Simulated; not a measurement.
## ThIr2 in the MgCu2-type structure

**What was measured.** A cell as deposited of cubic ThIr2 (space group Fd-3m), temperature not stated, from the Crystallography Open Database (1979), has a = 7.642 Å and 18.60 Å³/atom.

Level of theory: DFT, PBE, scalar-relativistic, no spin polarisation; plane waves to 420 eV with PAW datasets, Γ-centred 8×8×8 mesh, 0.05 eV Gaussian smearing; PAW files: the program's generated set soft_2.

```xyz
6
Lattice="0.0000 3.8538 3.8538 3.8538 0.0000 3.8538 3.8538 3.8538 0.0000" Properties=species:S:1:pos:R:3 pbc="T T T"
Th    5.7808    5.7808    5.7808
Th    3.8538    3.8538    3.8538
Ir    0.9635    0.9635    0.9635
Ir    0.9635    2.8904    2.8904
Ir    2.8904    0.9635    2.8904
Ir    2.8904    2.8904    0.9635
```

The start was a prototype's sites filled with these elements; the Crystallography Open Database holds the compound in this structure.

The geometry was relaxed with PBE and stays fixed; the gap of the first row includes a band path, the others are on their meshes. A negative pressure means that the level wants a smaller cell.

| level | k-mesh | gap (eV) | P (GPa) | f electrons (Löwdin) | rough cost (core-min) |
| --- | --- | --- | --- | --- | --- |
| PBE | 8×8×8 | metal | 0.0 | 0.75 | – |

**Question.** Give the gap and the pressure for PBE with spin–orbit coupling (8×8×8).

**Answer.** Gap zero (metallic), pressure 0.2 GPa; cost of the order of 3 core-minutes.

**Question.** And under PBEsol (8×8×8): gap, pressure?

**Answer.** Gap zero (metallic), pressure -7.4 GPa; cost about 16 core-seconds.

**Question.** And under r²SCAN (8×8×8, 500 eV): gap, pressure?

**Answer.** Gap zero (metallic), pressure -2.8 GPa; cost roughly 40 core-seconds.

**Question.** Give the gap and the pressure for LDA (8×8×8).

**Answer.** Gap zero (metallic), pressure -11.0 GPa; cost about 16 core-seconds.

**Reading the ladder.**

To first order a pressure P at this geometry moves the equilibrium volume by ΔV/V ≈ P/B0, with B0 = 203 GPa from PBE's equation of state: r²SCAN −2.80/203.5 = −1.4 %, about 18.8 Å³/atom; PBEsol −7.45/203.5 = −3.7 %, about 18.4 Å³/atom; LDA −10.99/203.5 = −5.4 %, about 18.0 Å³/atom (from 19.08). These are estimates, not relaxations.

The database's cell has 18.60 Å³/atom; among these estimates PBEsol comes closest, with r²SCAN about as close.

The pressures rise from LDA over PBEsol to PBE. The gradient terms favour an uneven density and so weaken the binding; PBEsol's are smaller than PBE's, and LDA has none.

**Against experiment.** PBE gives 7.708 Å and 19.08 Å³/atom, +2.6 % in volume (+0.9 % in length) from the database's cell. PBE usually overestimates volumes by a few per cent. Spin–orbit coupling, left out, also moves the volume of such heavy elements' compounds.

Pressures are a third of the stress tensor's trace; costs are rough, on shared cores (Arm Neoverse V1).
